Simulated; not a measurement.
## Relaxation: MnBr2

Run with:

```bash
dft run input.yaml --threads 1 --pin off --max-ram 2560MiB --backend cpu --events-out ev --progress --plain --runs-dir out
```

The input file (plane waves):

```yaml
crystal:
  lattice:
    - [3.880869, 0.0, 0.0]
    - [-1.940435, 3.360934, 0.0]
    - [0.0, 0.0, 6.288634]
  atoms:
    - { symbol: Mn, position: [0.0, 0.0, 0.0] }
    - { symbol: Br, position: [0.33333, 0.66667, 0.25] }
    - { symbol: Br, position: [0.66667, 0.33333, 0.75] }
  symmetry: { tolerance: 0.0003 }
kpoints:
  mp_grid: { grid: [5, 5, 3], shift: [0, 0, 0] }
magnetization:
  spin_polarized: false
scf:
  occupations: { method: fermi_dirac }
  initial_density: { chi_scale: 0.3 }
  algorithm: density_mixing
hamiltonian:
  pseudopotentials: { kind: paw }
  xc: pbe
basis:
  ecutwfc: 420
output:
  forces: true
  stress: true
  eigenvalues: true
relax:
  max_steps: 40
  cell: {}
```

Origin of the cell: a database entry, scaled a little.

The smearing width isn't typed, so it takes its default of 0.1 eV.

Output (shortened):

```
SCF iter   1: F=—  HF=-9567.288647 eV  Δρ=6.45e-1  dr2=5.21e2
SCF iter   2: F=—  HF=-9852.235840 eV  Δρ=1.27e0  dr2=1.16e3  defer=8  recentre
SCF iter   3: F=—  HF=-9478.596767 eV  Δρ=3.64e-1  dr2=1.14e2
SCF iter   4: F=—  HF=-9465.879707 eV  Δρ=1.04e-1  dr2=1.12e1
SCF iter   5: F=—  HF=-9464.880681 eV  Δρ=4.31e-2  dr2=5.06e-1  defer=10
SCF iter   6: F=—  HF=-9465.233447 eV  Δρ=7.90e-2  dr2=2.20e0  defer=18  recentre
SCF iter   7: F=—  HF=-9464.851297 eV  Δρ=2.43e-2  dr2=2.47e-1  defer=16
SCF iter   8: F=—  HF=-9464.826506 eV  Δρ=7.10e-3  dr2=2.36e-2  defer=16
SCF iter   9: F=—  HF=-9464.825795 eV  Δρ=3.72e-3  dr2=1.41e-2  defer=16
SCF iter  10: F=—  HF=-9464.824145 eV  Δρ=4.17e-4  dr2=1.07e-4  defer=16
SCF iter  11: F=—  HF=-9464.824144 eV  Δρ=1.18e-4  dr2=5.46e-6  defer=16
SCF iter  12: F=—  HF=-9464.824159 eV  Δρ=2.78e-5  dr2=8.35e-7  defer=16
SCF iter  13: F=-9464.824159 eV  HF=-9464.824159 eV  Δρ=8.30e-6  dr2=3.21e-8
relax step   1: F+E_penalty+E_count = -9464.824159 eV  Δ(F+E_penalty+E_count) = +0.000e0 eV  max|allowed force component| = 1.650e0 eV/Å  Δτ_max = 0.0000 Å  P = -9.013 GPa  Ω = 82.025 Å³  (13 […]
relax step   2: F+E_penalty+E_count = -9465.507376 eV  Δ(F+E_penalty+E_count) = -6.832e-1 eV  max|allowed force component| = 4.584e-1 eV/Å  Δτ_max = 0.1946 Å  P = -4.339 GPa  Ω = 76.380 Å³  e […]
relax step   3: F+E_penalty+E_count = -9465.601695 eV  Δ(F+E_penalty+E_count) = -9.432e-2 eV  max|allowed force component| = 5.059e-1 eV/Å  Δτ_max = 0.0551 Å  P = +2.918 GPa  Ω = 69.229 Å³  e […]
relax step   4: F+E_penalty+E_count = -9465.635389 eV  Δ(F+E_penalty+E_count) = -3.369e-2 eV  max|allowed force component| = 4.172e-2 eV/Å  Δτ_max = 0.0383 Å  P = -0.253 GPa  Ω = 71.267 Å³  e […]
relax step   5: F+E_penalty+E_count = -9465.639322 eV  Δ(F+E_penalty+E_count) = -3.934e-3 eV  max|allowed force component| = 2.465e-2 eV/Å  Δτ_max = 0.0105 Å  P = +0.049 GPa  Ω = 71.523 Å³  e […]
relax step   6: F+E_penalty+E_count = -9465.643736 eV  Δ(F+E_penalty+E_count) = -4.414e-3 eV  max|allowed force component| = 1.697e-2 eV/Å  Δτ_max = 0.0387 Å  P = +0.297 GPa  Ω = 73.291 Å³  e […]
relax step   7: F+E_penalty+E_count = -9465.645260 eV  Δ(F+E_penalty+E_count) = -1.524e-3 eV  max|allowed force component| = 1.544e-2 eV/Å  Δτ_max = 0.0276 Å  P = +0.193 GPa  Ω = 74.961 Å³  e […]
relax step   8: F+E_penalty+E_count = -9465.645632 eV  Δ(F+E_penalty+E_count) = -3.719e-4 eV  max|allowed force component| = 3.856e-3 eV/Å  Δτ_max = 0.0180 Å  P = +0.043 GPa  Ω = 76.198 Å³  e […]
relax step   9: F+E_penalty+E_count = -9465.645626 eV  Δ(F+E_penalty+E_count) = +6.285e-6 eV  max|allowed force component| = 3.826e-4 eV/Å  Δτ_max = 0.0039 Å  P = +0.004 GPa  Ω = 76.481 Å³  e […]
relax step  10: F+E_penalty+E_count = -9465.645285 eV  Δ(F+E_penalty+E_count) = +3.408e-4 eV  max|allowed force component| = 6.198e-4 eV/Å  Δτ_max = 0.0000 Å  P = +0.022 GPa  Ω = 76.481 Å³  stress off target by 4.92e-2 GPa […]
SCF 10 converged in 8 iterations: F = -9465.645285 eV  dr2 = 1.02e-11
basis re-selected at this cell: Δ(F+E_penalty+E_count) = +3.408e-4 eV, ΔP = +0.018 GPa vs the last step (what re-selecting the basis moved, of the pressure what is left beyond the Pulay corre […]
SCF converged after 8 iterations
Free energy (F): -9465.645285 eV
Harris-Foulkes:  -9465.645285 eV  (|F-HF|=2.91e-11)
Internal energy: -9465.437915 eV  (E = F + TS)
E sigma→0 (E₀):  -9465.541600 eV
Entropy (-TS):   -0.207370 eV (-69.123 meV/atom)
Fermi energy:    6.469607 eV
--- Per-component energies (eV) ---
  E_band       = -379.821708
  E_kinetic    = 574.470785
  E_local      = -4284.161979  (includes V_loc(G=0)·N_el)
  E_nonlocal   = 386.435351
  E_hartree    = 1811.005512
  E_xc         = -641.464159
  E_vxc        = -351.265815  (∫ρ·V_xc dr)
  E_paw        = -5796.520963  (= ΣΔE_a)
  E_vpaw       = -327.311012  (= ΣTr[D̂ρ^β])
  E_aug_tail   = -0.000011  (compensation charges beyond the density's cutoff)
  E_ewald      = -1515.202451
  E_smearing   = -0.207370  (= −TS)
  Σ components = -9465.645285   (vs F -9465.645285, Δ=0.00e0)
--- Forces (eV/Å), atoms counted from 1 ---
  atom   1  Mn     0.000000     0.000000     0.000000
  atom   2  Br     0.000000    -0.000000     0.000620
  atom   3  Br    -0.000000     0.000000    -0.000620
  max |Σ_I F_I| component: 3.47e-18 eV/Å
--- Stress (GPa, compression-positive) ---
        0.008045      -0.000000      -0.000000
       -0.000000       0.008045       0.000000
       -0.000000       0.000000       0.049229
  P = ⅓ Tr σ = 0.0218 GPa (0.218 kbar)
--- Relaxed structure (9 steps of the walk, 9 accepted, 1 SCFs on fresh bases) ---
  F+E_penalty+E_count = -9465.645285 eV   max|allowed force component| = 6.198e-4 eV/Å   (the final SCF, on the basis selected at the relaxed cell)
  cell:  # Å, volume = 76.4810 Å³
    - [3.601963, 2.679e-7, -1.310e-18]
    - [-1.800982, 3.119391, 1.310e-18]
    - [-2.122e-18, 1.225e-18, 6.806821]
  atoms:
    - { symbol: Mn, position: [0.0, 0.0, 1.471e-18] }
    - { symbol: Br, position: [0.333333, 0.666667, 0.200687] }
    - { symbol: Br, position: [0.666667, 0.333333, 0.799313] }
```

Caveats: no spin polarisation, so a magnetic state may lie lower; the k mesh is coarse if the cell is a metal; the relaxation held the start's symmetry, so the end may be a saddle point.

Time: 14 s on 1 thread of Intel(R) Xeon(R) 6975P-C (Granite Rapids), with other jobs on the host, peak memory 0.43 GiB, from the program's own first density.
